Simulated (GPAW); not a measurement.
# AgBr (Fm-3m) in GPAW: a series of runs

One crystal, AgBr, is run at these levels: PBEsol+U; tasks: density of states.

Program: GPAW 26.7.0. These are calculated values, not measurements. Logs are shortened: lines on timing, memory, paths and dates and some standing lists are left out, and cuts for length are marked. The log counts tension as positive stress, the text compression.

## Step 1: The structure

Symmetry: Fm-3m, No. 225, cubic system. Conventional cell: a = 5.740 Å, b = 5.740 Å, c = 5.740 Å, α = 90.00°, β = 90.00°, γ = 90.00°. Ag (site symmetry m-3m) is surrounded by 6 Br at 2.87 Å. Around Br (site symmetry m-3m) lie 6 Ag at 2.87 Å.

## Step 2: Density of states, PBEsol+U

run.py

```python
import numpy as np
from ase.dft.bandgap import bandgap
from ase.io import read, write
from ase.units import GPa
from gpaw import GPAW, PW, setup_paths

setup_paths.insert(0, '.')

atoms = read('POSCAR')

calc = GPAW(mode=PW(600),
            xc='PBEsol',
            kpts={'size': (8, 8, 8), 'gamma': True},
            occupations={'name': 'fermi-dirac', 'width': 0.05},
            setups={'Ag': ':d,3.0'},
            nbands=23,
            convergence={'density': 1e-05, 'energy': 1e-05},
            maxiter=150,
            txt='gpaw.txt')
atoms.calc = calc
energy = atoms.get_potential_energy()
forces = atoms.get_forces()
stress = atoms.get_stress()
calc.write('gs.gpw')
write('result.traj', atoms)
print(f'Energy: {energy:.6f} eV')
print('Forces (eV/A):')
print(forces.round(4))
print('Stress (GPa):', (stress / GPa).round(3))
print('Fermi level:', round(calc.get_fermi_level(), 4), 'eV')
print(f'Gap: {bandgap(calc)[0]:.4f} eV, direct: {bandgap(calc, direct=True)[0]:.4f} eV')

dense = calc.fixed_density(kpts={'size': (12, 12, 12), 'gamma': True}, update_fermi_level=True,
                           nbands=35, convergence={'bands': 'CBM+6.0', 'eigenstates': 1e-6}, txt='dos.txt')
ef = dense.get_fermi_level()
dos = dense.dos(shift_fermi_level=False)
energies = np.linspace(ef - 14, ef + 6, 401)
spins = [None]
columns = [energies] + [dos.raw_dos(energies, spin=s, width=0.1) for s in spins]
for symbol, l in [('Ag', 0), ('Ag', 1), ('Ag', 2), ('Br', 0), ('Br', 1), ('Br', 2)]:
    for s in spins:
        columns.append(sum(dos.raw_pdos(energies, a=a.index, l=l, spin=s, width=0.1)
                           for a in atoms if a.symbol == symbol))
np.savetxt('dos.dat', np.array(columns).T, fmt='%.4f')
print('Fermi level on the dense mesh:', round(ef, 4), 'eV')
```

POSCAR

```
AgBr
1.0
    0.0000000000      2.8701500000      2.8701500000
    2.8701500000      0.0000000000      2.8701500000
    2.8701500000      2.8701500000      0.0000000000
Ag Br
1 1
Direct
    0.0000000000      0.0000000000      0.0000000000
    0.5000000000      0.5000000000      0.5000000000
```

Potentials or basis: PAW data sets generated in the run's folder for this functional, pw.

Command:

```bash
> gpaw-setup -f PBEsol Ag Br
> OMP_NUM_THREADS=1 python run.py
```

gpaw.txt:

```text
__  _  _
 | _ |_)|_||  |
 |__||  | ||/\| - 26.7.0

Input parameters:
  mode=PW(ecut=600.0),
  convergence={'density': 1e-05, 'energy': 1e-05},
  kpts=MonkhorstPack(size=(8, 8, 8), gamma=True),
  maxiter=150,
  nbands=23,
  occupations=Occupations(name='fermi-dirac', width=0.05),
  setups={'Ag': ':d,3.0'},
  xc=XC(name='PBEsol')

Diagonalizing LCAO Hamiltonian
Converting LCAO to pw mode

                Br

       Ag

Atoms  # Å, Bohr magnetons
|   | symbol |        x |        y |        z |    initial magnetic moments |
|---|--------|----------|----------|----------|-----------------------------|
| 0 |     Ag | 0.000000 | 0.000000 | 0.000000 | ( 0.0000,  0.0000,  0.0000) |
| 1 |     Br | 2.870150 | 2.870150 | 2.870150 | ( 0.0000,  0.0000,  0.0000) |

Unit cell  # Å
| periodic |        x |        y |        z |  lengths |    angles |
|----------|----------|----------|----------|----------|-----------|
|      yes | 0.000000 | 2.870150 | 2.870150 | 4.059005 | 60.000000 |
|      yes | 2.870150 | 0.000000 | 2.870150 | 4.059005 | 60.000000 |
|      yes | 2.870150 | 2.870150 | 0.000000 | 4.059005 | 60.000000 |

Number of symmetries: 48
Symmetry operations  # r_c * U_cc + t_c -> r_c
|    | kind |            matrix            |
|----|------|------------------------------|
|  0 |  σ   |  1, 0, 0,  1, 0,-1,  1,-1, 0 |
|  1 |  C2  |  1, 0, 0,  1,-1, 0,  1, 0,-1 |
|  2 |  E   |  1, 0, 0,  0, 1, 0,  0, 0, 1 |
|  3 |  σ   |  1, 0, 0,  0, 0, 1,  0, 1, 0 |
|  4 |  C4  |  1, 0,-1,  1, 0, 0,  1,-1, 0 |
|  5 |  S6  |  1, 0,-1,  1,-1, 0,  1, 0, 0 |
|  6 |  σ   |  1, 0,-1,  0, 1,-1,  0, 0,-1 |
|  7 |  C3  |  1, 0,-1,  0, 0,-1,  0, 1,-1 |
|  8 |  S6  |  1,-1, 0,  1, 0, 0,  1, 0,-1 |
|  9 |  C4  |  1,-1, 0,  1, 0,-1,  1, 0, 0 |
| 10 |  C3  |  1,-1, 0,  0,-1, 1,  0,-1, 0 |
| 11 |  σ   |  1,-1, 0,  0,-1, 0,  0,-1, 1 |
| 12 |  σ   |  0, 1, 0,  1, 0, 0,  0, 0, 1 |
| 13 |  C4  |  0, 1, 0,  0, 1,-1, -1, 1, 0 |
| 14 |  C3  |  0, 1, 0,  0, 0, 1,  1, 0, 0 |
| 15 |  S6  |  0, 1, 0, -1, 1, 0,  0, 1,-1 |
| 16 |  C2  |  0, 1,-1,  1, 0,-1,  0, 0,-1 |
| 17 |  σ   |  0, 1,-1,  0, 1, 0, -1, 1, 0 |
| 18 |  S4  |  0, 1,-1,  0, 0,-1,  1, 0,-1 |
| 19 |  C4  |  0, 1,-1, -1, 1, 0,  0, 1, 0 |
| 20 |  C3  |  0, 0, 1,  1, 0, 0,  0, 1, 0 |
| 21 |  σ   |  0, 0, 1,  0, 1, 0,  1, 0, 0 |
| 22 |  S6  |  0, 0, 1,  0,-1, 1, -1, 0, 1 |
| 23 |  C4  |  0, 0, 1, -1, 0, 1,  0,-1, 1 |
| 24 |  S4  |  0, 0,-1,  1, 0,-1,  0, 1,-1 |
| 25 |  C3  |  0, 0,-1,  0, 1,-1,  1, 0,-1 |
| 26 |  C2  |  0, 0,-1,  0,-1, 0, -1, 0, 0 |
| 27 |  S6  |  0, 0,-1, -1, 0, 0,  0,-1, 0 |
| 28 |  S4  |  0,-1, 1,  1,-1, 0,  0,-1, 0 |
| 29 |  C4  |  0,-1, 1,  0, 0, 1, -1, 0, 1 |
| 30 |  C2  |  0,-1, 1,  0,-1, 0,  1,-1, 0 |
| 31 |  σ   |  0,-1, 1, -1, 0, 1,  0, 0, 1 |
| 32 |  C3  |  0,-1, 0,  1,-1, 0,  0,-1, 1 |
| 33 |  S6  |  0,-1, 0,  0, 0,-1, -1, 0, 0 |
| 34 |  S4  |  0,-1, 0,  0,-1, 1,  1,-1, 0 |
| 35 |  C2  |  0,-1, 0, -1, 0, 0,  0, 0,-1 |
| 36 |  C2  | -1, 1, 0,  0, 1, 0,  0, 1,-1 |
| 37 |  S6  | -1, 1, 0,  0, 1,-1,  0, 1, 0 |
| 38 |  S4  | -1, 1, 0, -1, 0, 1, -1, 0, 0 |
| 39 |  C3  | -1, 1, 0, -1, 0, 0, -1, 0, 1 |
| 40 |  S6  | -1, 0, 1,  0, 0, 1,  0,-1, 1 |
| 41 |  C2  | -1, 0, 1,  0,-1, 1,  0, 0, 1 |
| 42 |  C3  | -1, 0, 1, -1, 1, 0, -1, 0, 0 |
| 43 |  S4  | -1, 0, 1, -1, 0, 0, -1, 1, 0 |
| 44 |  C2  | -1, 0, 0,  0, 0,-1,  0,-1, 0 |
| 45 |  i   | -1, 0, 0,  0,-1, 0,  0, 0,-1 |
| 46 |  σ   | -1, 0, 0, -1, 1, 0, -1, 0, 1 |
| 47 |  C2  | -1, 0, 0, -1, 0, 1, -1, 1, 0 |

BZ-sampling:
  Number of BZ points: 512
  Number of IBZ points: 29

  Monkhorst-Pack size: [8, 8, 8]
  Monkhorst-Pack shift: [0.0625, 0.0625, 0.0625]

K-points  # in reciprocal-cell coordinates
|     |                                coordinates |     weight |
|-----|--------------------------------------------|------------|
|   0 | (  0.00000000,   0.00000000,   0.00000000) | 0.00195312 |
|   1 | (  0.12500000,   0.12500000,   0.00000000) | 0.01171875 |
|   2 | (  0.12500000,   0.12500000,   0.12500000) | 0.01562500 |
|   3 | (  0.25000000,   0.12500000,   0.12500000) | 0.02343750 |
|   4 | (  0.25000000,   0.25000000,   0.00000000) | 0.01171875 |
|   5 | (  0.25000000,   0.25000000,   0.12500000) | 0.04687500 |
|   6 | (  0.25000000,   0.25000000,   0.25000000) | 0.01562500 |
|   7 | (  0.37500000,   0.25000000,  -0.37500000) | 0.04687500 |
|   8 | (  0.37500000,   0.25000000,   0.12500000) | 0.04687500 |
|   9 | (  0.37500000,   0.25000000,   0.25000000) | 0.04687500 |
| ... |                                            |            |
|  28 | (  0.50000000,   0.50000000,   0.50000000) | 0.00781250 |

Plane wave coefficients: 1604
Cutoff: 600.0 eV

Spin-components: 1 (collinear spins)
Bands:           23
Projectors:      11
Spin-degeneracy: 2
Datatype:        complex128

Parallelization:
  kpt:    1
  domain: 1
  band:   1

Density:
  Valence electrons: 24.0
  Components: 1
  Grid points: [24 24 24]
  Charge: 0.0  # |e|

Potential:
  Grid points: [24 24 24]

species:
  Ag:
    name:    Silver
    Z:       47.0
    valence: 17
    core:    30
    charge:  0.0  # [|e|]
    Hubbard: {U: 3.0,  # eV
              l: 2,
              scale: True}
    compensation charges:
      type: gauss
      rc: 0.40  # [Å]
      lmax: 2
    cutoffs:
      filter: 2.35  # [Å]
      core: 2.19  # [Å]
    projectors
    | kind |    occ | energy [eV] | rcut [Å] |
    |------|--------|-------------|----------|
    |   5s |  1.000 |      -4.417 |    1.286 |
    |   4p |  6.000 |     -58.524 |    1.328 |
    |   5p |  0.000 |      -0.670 |    1.328 |
    |   4d | 10.000 |      -7.455 |    1.180 |
    |    s |        |      22.795 |    1.286 |
    |    d |        |      19.756 |    1.180 |

    Using partial waves for Ag as LCAO basis

  Br:
    name:    Bromine
    Z:       35.0
    valence: 7
    core:    28
    charge:  0.0  # [|e|]
    compensation charges:
      type: gauss
      rc: 0.35  # [Å]
      lmax: 2
    cutoffs:
      filter: 1.98  # [Å]
      core: 2.38  # [Å]
    projectors
    | kind |    occ | energy [eV] | rcut [Å] |
    |------|--------|-------------|----------|
    |   4s |  2.000 |     -20.120 |    1.111 |
    |   4p |  5.000 |      -7.856 |    1.111 |
    |    s |        |       7.091 |    1.111 |
    |    p |        |      19.355 |    1.111 |
    |    d |        |       0.000 |    1.111 |

    Using partial waves for Br as LCAO basis

Reference energy: -215384.324141  # eV

eigensolver:
  PPCG
  Converge bands: occupied
  niter=2

density mixing:
  MSR1-Mixer
  Pratt-step length: 0.05
  Maximum mixing coefficient: 0.75
  Old densities: 10
  SVD Regularization: 0.005
  Good broyden scale: 1.0
  Trust region scale: 1.0
  Backstep threshold: 4.0
  History deletion threshold: 6.0
  Fourier metric: weight=20.0, sigma=0.015

occupation numbers:
  Fermi-Dirac:
    width: 0.0500  # eV

poisson solver:
  ecut: 4800.0  # eV

xc functional:
  name: PBEsol with 2 nearest neighbor stencil

convergence criteria:
- Maximum integral of absolute [dens]ity change: 1e-05 electrons / valence electron
- Maximum [total energy] change in last 3 cyles: 1e-05 eV / valence electron
- Maximum integral of absolute [eigenst]ate change: 4e-08 eV^2 / valence electron
maximum number of iterations: 150

SCF iterations
|iter     | |      energy | eigst |  dens |
|---------|-|-------------|-------|-------|
|iter:   1| |   -5.847152 | -0.77 |       |
|iter:   2| |   -5.841330 | -3.21 | -1.62 |
|iter:   3| |   -5.814683 | -2.86 | -1.65 |
|iter:   4| |   -5.813414 | -3.94 | -2.44 |
|iter:   5| |   -5.812986 | -5.03 | -2.58 |
|iter:   6| |   -5.813058 | -5.74 | -3.01 |
|iter:   7| |   -5.813060c| -7.44c| -3.75 |
|iter:   8| |   -5.813060c| -8.57c| -4.37 |
|iter:   9| |   -5.813060c| -9.43c| -5.44c|

Converged in 9 steps
Energy contributions relative to reference atoms: (reference = -215384.324141)

Energy contributions:
  Kinetic:          23.837383
  Coulomb:         -21.784287
  Zero:             -0.128039
  External:          0.000000
  Xc:               -7.738117
  Entropy:          -0.000001
  Spinorbit:         0.000000
  ----------------------------
  Free energy:      -5.813060
  Extrapolated:     -5.813060

dipole moment: (-17.437543, -17.437543, -17.437543)  # |e|*Ang

Fermi level: 4.182
Eigenvalues  # (at kpt = [0.000, 0.000, 0.000])
| band index |      eig [eV] | occ [0-2] |
|------------|---------------|-----------|
|          0 |       -48.794 |     2.000 |
|        ... |               |           |
|          4 |         0.265 |     2.000 |
|          5 |         0.265 |     2.000 |
|          6 |         0.315 |     2.000 |
|          7 |         0.315 |     2.000 |
|          8 |         0.315 |     2.000 |
|          9 |         2.040 |     2.000 |
[... 8 lines left out ...]
|         18 |        15.889 |     0.000 |
|         19 |        15.889 |     0.000 |
|        ... |               |           |
|         22 |        21.462 |     0.000 |

Gap: 1.035 eV
Transition (v -> c):
  (s=0, k=28, n=11, [0.50, 0.50, 0.50]) -> (s=0, k=0, n=12, [0.00, 0.00, 0.00])
Direct/indirect transitions are different
Direct gap: 2.585 eV
Transition at: (s=0, k=0, n=11, [0.00, 0.00, 0.00])

Forces  # eV/Ang
|       x |       y |        z |
|---------|---------|----------|
| 0.00000 | 0.00000 |  0.00000 |  # Ag   0
| 0.00000 | 0.00000 | -0.00000 |  # Br   1

Stress tensor  # eV/Ang^3
|        x |        y |        z |
|----------|----------|----------|
| 0.005305 | 0.000000 | 0.000000 |
| 0.000000 | 0.005305 | 0.000000 |
| 0.000000 | 0.000000 | 0.005305 |

# Writing to gs.gpw (mode='')
```

It took 61 s on 1 thread of Arm Neoverse V1, shared host; peak memory 0.27 GiB.

What came out:

```yaml
Free_energy: -5.8131 eV
Pressure: -0.9 GPa
Band_gap_on_the_k_mesh: 1.04 eV, indirect (least direct gap 2.59 eV)
```

Levels at points of the mesh, in eV from the valence-band top:
```
           k point  band 10  band 11  band 12  band 13  band 14  band 15
(0.00, 0.00, 0.00)    -1.55    -1.55    -1.55     1.04    10.14    10.14
(0.50, 0.50, 0.00)    -2.83    -2.46    -2.46     2.05     7.18     9.36
(0.50, 0.50, 0.50)    -2.50     0.00     0.00     4.01     7.07     7.14
```

States per cell in windows of 1 eV (zero at the valence-band top; states under -8 eV left out):
```
from (eV)  total
     -8.0   0.00
     -7.0   0.00
     -6.0   0.01
     -5.0   3.46
     -4.0   5.08
     -3.0   3.93
     -2.0   1.93
     -1.0   1.55
      0.0   0.03
      1.0   0.02
      2.0   0.24
      3.0   0.65
      4.0   0.98
      5.0   0.49
```

## Step 3: Density of states, PBEsol+U

Changes to run.py since step 2:

```diff
@@ -14,3 +14,3 @@
             occupations={'name': 'fermi-dirac', 'width': 0.05},
-            setups={'Ag': ':d,3.0'},
+            setups={'Ag': ':d,4.0'},
             nbands=23,
```

POSCAR is that of step 2.

Potentials or basis: PAW data sets generated in the run's folder for this functional, pw.

Command:

```bash
> gpaw-setup -f PBEsol Ag Br
> OMP_NUM_THREADS=1 python run.py
```

gpaw.txt:

```text
__  _  _
 | _ |_)|_||  |
 |__||  | ||/\| - 26.7.0

Input parameters:
  mode=PW(ecut=600.0),
  convergence={'density': 1e-05, 'energy': 1e-05},
  kpts=MonkhorstPack(size=(8, 8, 8), gamma=True),
  maxiter=150,
  nbands=23,
  occupations=Occupations(name='fermi-dirac', width=0.05),
  setups={'Ag': ':d,4.0'},
  xc=XC(name='PBEsol')

Diagonalizing LCAO Hamiltonian
Converting LCAO to pw mode

                Br

       Ag

Atoms  # Å, Bohr magnetons
|   | symbol |        x |        y |        z |    initial magnetic moments |
|---|--------|----------|----------|----------|-----------------------------|
| 0 |     Ag | 0.000000 | 0.000000 | 0.000000 | ( 0.0000,  0.0000,  0.0000) |
| 1 |     Br | 2.870150 | 2.870150 | 2.870150 | ( 0.0000,  0.0000,  0.0000) |

Unit cell  # Å
| periodic |        x |        y |        z |  lengths |    angles |
|----------|----------|----------|----------|----------|-----------|
[... 207 lines left out ...]
  Kinetic:          29.089458
  Coulomb:         -26.320733
  Zero:             -0.186255
  External:          0.000000
  Xc:               -8.440085
  Entropy:          -0.000000
  Spinorbit:         0.000000
  ----------------------------
  Free energy:      -5.857615
  Extrapolated:     -5.857615

dipole moment: (-17.385856, -17.385856, -17.385856)  # |e|*Ang

Fermi level: 4.128
Eigenvalues  # (at kpt = [0.000, 0.000, 0.000])
| band index |      eig [eV] | occ [0-2] |
|------------|---------------|-----------|
|          0 |       -48.547 |     2.000 |
|        ... |               |           |
|          4 |        -0.078 |     2.000 |
|          5 |        -0.078 |     2.000 |
|          6 |        -0.011 |     2.000 |
|          7 |        -0.011 |     2.000 |
|          8 |        -0.011 |     2.000 |
|          9 |         2.030 |     2.000 |
[... 8 lines left out ...]
|         18 |        15.933 |     0.000 |
|         19 |        15.933 |     0.000 |
|        ... |               |           |
|         22 |        21.502 |     0.000 |

Gap: 1.201 eV
Transition (v -> c):
  (s=0, k=28, n=11, [0.50, 0.50, 0.50]) -> (s=0, k=0, n=12, [0.00, 0.00, 0.00])
Direct/indirect transitions are different
Direct gap: 2.625 eV
Transition at: (s=0, k=0, n=11, [0.00, 0.00, 0.00])

Forces  # eV/Ang
|        x |       y |       z |
|----------|---------|---------|
| -0.00000 | 0.00000 | 0.00000 |  # Ag   0
| -0.00000 | 0.00000 | 0.00000 |  # Br   1

Stress tensor  # eV/Ang^3
|        x |        y |        z |
|----------|----------|----------|
| 0.004154 | 0.000000 | 0.000000 |
| 0.000000 | 0.004154 | 0.000000 |
| 0.000000 | 0.000000 | 0.004154 |

# Writing to gs.gpw (mode='')
```

stdout:

```text
Energy: -5.857615 eV
Forces (eV/A):
[[-0.  0.  0.]
 [-0.  0.  0.]]
Stress (GPa): [0.666 0.666 0.666 0.    0.    0.   ]
Fermi level: 4.128 eV
Gap: 1.2006 eV, direct: 2.6247 eV
Fermi level on the dense mesh: 4.1487 eV
```

Wall time 60 s (1 thread of Arm Neoverse V1, shared host); peak memory 0.27 GiB.

Results:

```yaml
Free_energy: -5.8576 eV
Pressure: -0.7 GPa
Band_gap_on_the_k_mesh: 1.20 eV, indirect (least direct gap 2.62 eV)
```

States per cell in windows of 1 eV (zero at the valence-band top; states under -8 eV left out):
```tsv
from (eV)	total
-8.0	0.00
-7.0	0.00
-6.0	0.01
-5.0	4.03
-4.0	5.97
-3.0	2.51
-2.0	1.91
-1.0	1.55
0.0	0.02
1.0	0.02
2.0	0.18
3.0	0.63
4.0	0.98
5.0	0.54
```

## Step 4: Density of states, PBEsol+U

Changes to run.py since step 3:

```diff
@@ -14,3 +14,3 @@
             occupations={'name': 'fermi-dirac', 'width': 0.05},
-            setups={'Ag': ':d,4.0'},
+            setups={'Ag': ':d,5.0'},
             nbands=23,
```

POSCAR is that of step 3.

Command:

```bash
> gpaw-setup -f PBEsol Ag Br
> OMP_NUM_THREADS=1 python run.py
```

It took 59 s on 1 thread of Arm Neoverse V1, shared host; peak memory 0.27 GiB.

It converged, with:

```yaml
Free_energy: -5.9190 eV
Pressure: -0.5 GPa
Band_gap_on_the_k_mesh: 1.36 eV, indirect (least direct gap 2.66 eV)
```

Levels at points of the mesh, in eV from the valence-band top:
```csv
k point,band 9,band 10,band 11,band 12,band 13,band 14,band 15,band 16
"(0.00, 0.00, 0.00)",-3.67,-1.31,-1.31,-1.31,1.36,10.31,10.31,10.31
"(0.50, 0.50, 0.00)",-3.34,-3.27,-2.21,-2.21,2.40,7.33,9.63,11.78
"(0.50, 0.50, 0.50)",-3.43,-2.75,0.00,0.00,4.29,7.42,7.44,7.44
```

States per cell in windows of 0.5 eV (zero at the valence-band top; states under -8 eV left out):
```csv
from (eV),total
-8.0,0.00
-7.5,0.00
-7.0,0.00
-6.5,0.00
-6.0,0.00
-5.5,0.00
-5.0,1.44
-4.5,3.17
-4.0,2.89
-3.5,2.55
-3.0,1.44
-2.5,0.96
-2.0,0.87
-1.5,1.04
-1.0,0.88
-0.5,0.73
0.0,0.03
0.5,0.00
1.0,0.00
1.5,0.02
2.0,0.02
2.5,0.10
3.0,0.23
3.5,0.30
4.0,0.45
4.5,0.59
5.0,0.30
5.5,0.22
```

A k mesh can miss the band edges.

[end of part 1 of 2]
